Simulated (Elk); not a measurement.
# CoO: levels along high-symmetry lines

```xyz
2
Lattice="-1.5080 1.5080 2.1072 1.5080 -1.5080 2.1072 1.5080 1.5080 -2.1072" Properties=species:S:1:pos:R:3 pbc="T T T"
Co    0.0000    0.0000    0.0000
O     0.0000    0.0000    2.1072
```

Atom numbers follow the list: Co1, O2.

The cell comes from COD entry 1528838, which wasn't checked; take it as a given geometry.

Semilocal functionals without U often leave such compounds metallic or with too small a gap, and the real magnetic order may differ.

Runs of this kind can end on a higher state of the open shell or of the magnetic order, so this needn't be the ground state of the method.

All numbers below come from DFT, PBE, all-electron APW+lo, Dirac cores, scalar-relativistic bands (Elk 11.2.3 with local patches).

Numerical set-up: a Γ-centred 13×13×13 k mesh, Fermi–Dirac smearing of 0.0816 eV, R·Kmax = 8 on the mean sphere radius, lmax = 10, spin-polarised from start moments Co1 up, ending with a cell moment of 2.86 μB; no run of a second program bears this one out, and levels, gaps and moments can depend on Elk's basis and start.

Points in fractions of the reciprocal vectors of this cell: Γ (0, 0, 0), X (0, 0, 0.5), P (0.25, 0.25, 0.25), N (0, 0.5, 0), M (0.5, 0.5, -0.5), S (0.378, 0.622, -0.378), S0 (-0.378, 0.378, 0.378). The path joins them by straight lines in the order Γ–X–P–N–Γ–M–S–S0–Γ; legs that retrace an earlier one aren't tabulated. Energies are in eV from the Fermi level.

Task: Metal or insulator at this level of theory?

Result: No gap opens: metallic or semimetallic.

Task: Tabulate bands 8 to 15 of the spin-up channel, counted from the lowest band of the run, along the path.

Result: 
```tsv
k (1/Å)	point	band 8	band 9	band 10	band 11	band 12	band 13	band 14	band 15
0.00	Γ	-3.20	-3.20	-3.10	-3.10	-2.97	0.97	16.98	18.20
0.25		-3.23	-3.16	-2.64	-2.54	-2.29	1.64	15.51	17.46
0.49		-3.32	-3.16	-2.20	-2.10	-1.88	3.18	14.04	15.55
0.74		-3.54	-3.08	-1.96	-1.86	-1.75	4.77	12.55	12.97
0.98		-3.76	-2.99	-1.92	-1.86	-1.83	5.79	10.55	12.27
1.23		-3.91	-2.92	-2.17	-2.00	-1.92	5.95	9.84	11.87
1.47	X	-3.97	-2.90	-2.37	-2.05	-1.97	5.85	9.77	11.74
1.72		-3.34	-2.59	-2.10	-2.04	-1.97	6.28	9.75	11.24
1.97		-2.68	-2.52	-2.07	-1.97	-1.53	7.38	9.77	10.46
2.22	P	-2.50	-2.25	-2.25	-1.97	-1.32	8.16	9.96	9.96
2.48		-2.60	-2.29	-1.91	-1.88	-1.03	8.37	8.94	10.21
2.74		-2.55	-2.29	-1.86	-1.17	-0.45	7.23	8.83	11.06
3.00		-2.41	-2.29	-1.80	-0.34	0.00	5.70	9.22	12.45
3.26	N	-2.34	-2.29	-1.77	0.10	0.17	5.02	9.36	13.37
3.52		-2.42	-2.37	-1.90	-0.09	-0.02	4.89	9.63	13.76
3.77		-2.62	-2.57	-2.18	-0.60	-0.55	4.23	10.70	14.86
4.03		-2.86	-2.80	-2.46	-1.36	-1.33	3.00	12.63	16.41
4.28		-3.05	-2.98	-2.71	-2.26	-2.25	1.65	15.05	17.79
4.54	Γ	-3.20	-3.20	-3.10	-3.10	-2.97	0.97	16.98	18.20
4.79		-3.22	-3.03	-2.59	-2.59	-2.33	1.68	15.47	17.39
5.04		-3.21	-3.15	-2.14	-2.13	-1.92	3.27	13.96	15.88
5.29		-3.44	-3.05	-1.89	-1.89	-1.77	4.88	12.79	12.87
5.53		-3.66	-2.96	-1.88	-1.88	-1.86	5.87	10.74	12.15
5.78		-3.83	-2.89	-2.17	-1.99	-1.99	5.98	10.00	11.75
6.03	M	-3.88	-2.86	-2.37	-2.06	-2.05	5.86	9.92	11.62
6.20		-3.59	-2.59	-2.30	-2.07	-2.04	6.05	9.92	11.36
6.37		-3.22	-2.16	-2.11	-2.00	-2.00	6.59	9.91	10.67
6.54	S	-2.91	-2.18	-2.02	-1.95	-1.35	7.35	9.73	9.92
6.85		-2.64	-2.27	-1.94	-1.41	-0.67	7.61	8.66	10.72
7.15		-2.40	-2.32	-1.83	-0.42	-0.12	5.92	9.15	12.40
7.46		-2.34	-2.29	-1.77	0.10	0.17	5.02	9.36	13.37
7.76		-2.40	-2.32	-1.83	-0.42	-0.12	5.92	9.15	12.40
8.07		-2.64	-2.27	-1.94	-1.41	-0.67	7.61	8.66	10.72
8.37	S0	-2.91	-2.18	-2.02	-1.95	-1.35	7.35	9.73	9.92
8.64		-2.59	-2.33	-1.86	-1.84	-0.47	8.06	8.75	10.07
8.90		-2.53	-2.53	-1.86	-1.75	-0.04	6.41	10.36	10.56
9.16		-2.74	-2.65	-1.97	-1.87	-0.24	4.80	11.53	12.36
9.42		-2.93	-2.85	-2.25	-2.16	-1.00	3.18	13.08	14.74
9.69		-3.06	-3.03	-2.65	-2.52	-2.08	1.69	15.14	17.10
9.95	Γ	-3.20	-3.20	-3.10	-3.10	-2.97	0.97	16.98	18.20
```

The Elk run behind this (2 atoms in its input) needed 5.7 min on one thread (processor not recorded).
